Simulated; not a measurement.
This log comes from an electronic-structure code, run on a 14-atom cell of Mg2PbO4 (Pbam) from a materials database. Cell and atoms come from a relaxation with r2SCAN.

Structure:
```xyz
14
Lattice="5.2135 0.0000 0.0000 0.0000 10.1580 0.0000 0.0000 0.0000 3.1632" Properties=species:S:1:pos:R:3 pbc="T T T"
Mg    0.1076    2.8920    0.0000
Mg    2.4992    7.9710    0.0000
Mg    2.7144    2.1871    0.0000
Mg    5.1060    7.2661    0.0000
Pb    0.0000    0.0000    1.5816
Pb    2.6068    5.0790    1.5816
O     1.1909    8.3486    1.5816
O     1.1111    0.9913    0.0000
O     1.4957    6.0703    0.0000
O     1.4158    3.2696    1.5816
O     3.7977    6.8884    1.5816
O     3.7179    4.0877    0.0000
O     4.1025    9.1667    0.0000
O     4.0226    1.8094    1.5816
```

Output, abridged:
```
scf.n_extra_bands = 7 over 58 filled bands (N_el = 116.0): the run solves 65 bands
Pseudopotential: Mg, paw, valence charge 10, recommended cutoff 500 eV (meta_gga)
Pseudopotential: Pb, paw, valence charge 14, recommended cutoff 500 eV (meta_gga)
Pseudopotential: O, paw, valence charge 6, recommended cutoff 500 eV (meta_gga)
Functional definition: r2SCAN
Crystal: 14 atoms, lattice volume = 167.521 Å³
Basis set: ecut = 500 eV, 4257 PW (Γ)
Bands: 65, of which v1, the nominal top of the filled ones, is band 58 counted from 1 (57 counted from 0)
Symmetry: 8 space group operations
Space group: Pbam (ITA 55)
k-points: 60 of 192
SCF converged after 8 iterations
Free energy (F): -36103.945829 eV
Fermi energy:    7.341462 eV
--- Forces (eV/Å), atoms counted from 1 ---
  atom   1  Mg    -0.00163      0.00059      0.00000
  atom   2  Mg      0.00163      0.00059      0.00000
  atom   3  Mg    -0.00163    -0.00059      0.00000
  atom   4  Mg      0.00163    -0.00059      0.00000
  atom   5  Pb      0.00000      0.00000      0.00000
  atom   6  Pb      0.00000      0.00000      0.00000
  atom   7  O       0.00106    -0.00203      0.00000
  atom   8  O     -0.00027      0.00023      0.00000
  atom   9  O       0.00027      0.00023      0.00000
  atom  10  O     -0.00106    -0.00203      0.00000
  atom  11  O       0.00106      0.00203      0.00000
  atom  12  O     -0.00027    -0.00023      0.00000
  atom  13  O       0.00027    -0.00023      0.00000
  atom  14  O     -0.00106      0.00203      0.00000
--- Stress (GPa, compression-positive) ---
        0.022969       0.000000       0.000000
        0.000000       0.012070       0.000000
        0.000000       0.000000       0.012817
  P = ⅓ Tr σ = 0.0160 GPa (0.160 kbar)
--- Band table (eV; the first three rows and the last of 60) ---
  k-point 0: bands = […, 6.5475, 6.6377, 6.7801, 6.8435, 7.0083, 7.0385, 9.1155, 11.0117, 13.9455, 14.3076, …]
  k-point 1: bands = […, 6.3804, 6.5683, 6.6817, 6.8243, 6.8309, 6.9554, 9.7929, 11.0814, 14.4067, 14.7101, …]
  k-point 2: bands = […, 6.2371, 6.5276, 6.6324, 6.6454, 6.7712, 6.8766, 10.9163, 11.1435, 14.7938, 15.2643, …]
  k-point 59: bands = […, 6.1493, 6.1493, 6.3756, 6.3756, 6.6495, 6.6495, 11.4093, 11.4093, 15.1921, 15.1921, …]
```

bands.tsv, columns around the gap (it counts bands from 0):
```tsv
# k_distance	band_53	band_54	band_55	band_56	band_57	band_58	band_59	band_60	band_61
# fermi_ev = 7.341462
# [0, 0, 0] at k_distance = 0.000000
# [0.5, 0, 0] at k_distance = 0.602583
# [0.5, 0.5, 0] at k_distance = 0.911854
# [0, 0.5, 0] at k_distance = 1.514437
# [0, 0, 0.5] at k_distance = 2.554647
# [0.5, 0, 0.5] at k_distance = 3.157229
# [0.5, 0.5, 0.5] at k_distance = 3.466501
# [0, 0.5, 0.5] at k_distance = 4.069084
# levels_relative_to = fermi_ev
0.000	-0.704	-0.561	-0.498	-0.333	-0.303	1.774	3.670	6.604	6.966
0.603	-1.006	-0.486	-0.486	-0.335	-0.335	3.097	3.097	6.564	6.564
0.912	-1.018	-0.674	-0.674	-0.476	-0.476	3.212	3.212	6.472	6.472
1.514	-0.922	-0.596	-0.596	-0.414	-0.414	2.784	2.784	7.004	7.004
2.555	-1.343	-0.848	-0.819	-0.776	0.000	3.596	4.555	7.206	7.850
3.157	-1.139	-1.124	-1.124	-0.588	-0.588	3.992	3.992	7.784	7.784
3.467	-1.192	-0.966	-0.966	-0.692	-0.692	4.068	4.068	7.851	7.851
4.069	-1.134	-0.910	-0.910	-0.544	-0.544	4.110	4.110	7.533	7.533
```
In order the rows are Γ, X, S, Y, Z, U, R, T.

Task: Which of these blocks stood in the input: relax, gw, phonons, dielectric, magnetization (spin_orbit)?

Result: None of them. A single point prints forces and stress when the output block asks for them.

Task: Which k mesh was typed?

Result: 6×4×8, Γ-centred. The answer isn't unique; the calculation gave this one.

Task: How were the bands filled?

Result: Fixed occupations.

Wall time 6.3 s on 1 × NVIDIA H100 80GB HBM3 with 2 threads of AMD EPYC 7R13 Processor (Zen 3) (shared host), load about 1.4 per core; peak host memory 1.5 GiB.

The values are computed, spin-unpolarised, and not measurements.

Spin-orbit coupling is left out; in compounds of Pb, Bi, Tl or Hg it can lower a gap by up to about 1 eV, split its edges or invert the bands.
